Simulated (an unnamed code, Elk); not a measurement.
Deep levels in CeMg

```yaml
crystal:
  lattice:
    - [3.83872, 0.00000, 0.00000]
    - [0.00000, 3.83872, 0.00000]
    - [0.00000, 0.00000, 3.83872]
  atoms:
    - { symbol: Ce, position: [0.50000, 0.50000, 0.50000] }
    - { symbol: Mg, position: [0.00000, 0.00000, 0.00000] }
```

Atom numbers follow the list: Ce1, Mg2.

The cell is the one relaxed in the Materials Project (mp-1062), not relaxed further here; entries there can be hypothetical.

Semilocal functionals without a Hubbard term describe localised f shells poorly; where the shell is localised, the real material differs.

These are results of Elk 11.2.3 with local patches, DFT, PBE, all-electron APW+lo, Dirac cores, scalar-relativistic bands, not measurements.

Settings: a Γ-centred 8×8×8 k mesh, Fermi–Dirac smearing of 0.0816 eV, R·Kmax = 8 on the mean sphere radius, lmax = 10, no spin polarisation; Elk's stock basis has no local orbital for empty d or f shells, so empty levels can lie too high; the unnamed code's LAPW agrees with Elk's plain run of this crystal in finding no gap (where the two part, Elk's levels and gaps are left out).

Levels are Kohn–Sham eigenvalues in eV below the Fermi level. Cores are solved by the Dirac equation on point nuclei, without Breit or QED terms; the bands are scalar-relativistic. These are initial-state values: measured binding energies are usually larger (except deep s levels of the heaviest atoms), while splittings and shifts carry over better.

Ce1 (sphere radius 2.80 bohr, 55.67 e inside): 1s 40230.6, 2s 6434.0, 2p1/2 6074.0, 2p3/2 5627.4, 3s 1381.08, 3p1/2 1228.70, 3p3/2 1140.93, 3d3/2 874.67, 3d5/2 855.82, 4s 274.91, 4p1/2 218.31, 4p3/2 199.45, 4d3/2 106.57, 4d5/2 103.26
Mg2 (sphere radius 2.20 bohr, 10.53 e inside): 1s 1254.85

Shifts from these values (positive: deeper below the Fermi level) under changes of the run:

```json
{"change": "volume scaled by 1.03", "Ce1 1s (eV)": "+0.01", "Ce1 4d5/2 (eV)": "0.00", "Mg2 1s (eV)": "?"}
{"change": "functional revPBE", "Ce1 1s (eV)": "?", "Ce1 4d5/2 (eV)": "+0.03", "Mg2 1s (eV)": "+0.40"}
```

(1) Fill in "Mg2 1s (eV)" for the row "volume scaled by 1.03".

(2) Fill in "Ce1 1s (eV)" for the row "functional revPBE".

Answers

(1) +0.06.

(2) +1.34.

Wall times with 2 atoms in the input: unnamed code, 23 s, on one thread (processor not recorded). The unnamed code was a development build.
